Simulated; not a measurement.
SnO:

```
Sn O
1.0
     3.81370    0.00000    0.00000
     0.00000    3.81370    0.00000
     0.00000    0.00000    4.88691
Sn O
2 2
Direct
  0.50000 0.00000 0.76463
  0.00000 0.50000 0.23537
  0.00000 0.00000 0.00000
  0.50000 0.50000 0.00000
```

The cell is a database's computed one.

Base run:

* Program: an electronic-structure code
* Functional: PBE
* Potentials or basis: all-electron LAPW, scalar-relativistic
* Cutoff: 318 eV (chosen from the basis error)
* Basis error allowed: 0.002 eV/atom
* k mesh: 7 × 7 × 6
* Occupations: fermi-dirac, width 0.05 eV
* Spin: no spin polarisation

Its results: band gap on the k mesh 0.37 eV, indirect (least direct gap 2.08 eV); pressure 3.6 GPa; largest force 0.367 eV/Å.

Q: The run is repeated on the same cell with these changes: functional from PBE to r2SCAN. What comes out?

A: Band gap on the k mesh 0.50 eV, indirect (least direct gap 2.41 eV); pressure -0.4 GPa; largest force 0.131 eV/Å.

r2SCAN gives the wider gap, since meta-GGAs in the generalised Kohn-Sham scheme recover part of the derivative discontinuity.

Caveats: spin-orbit coupling is left out, which moves the levels of the heavy elements; the mesh misses the band edges, which the band path finds closer together.

Wall-clock times with 4 atoms in the input: PBE band structure, 23 s; r2SCAN band structure, 25 s. They ran on 2 threads of Intel Xeon Platinum 8488C (Sapphire Rapids). This isn't a like-for-like benchmark. The hosts were shared, so the times are rough. The program was a development build.
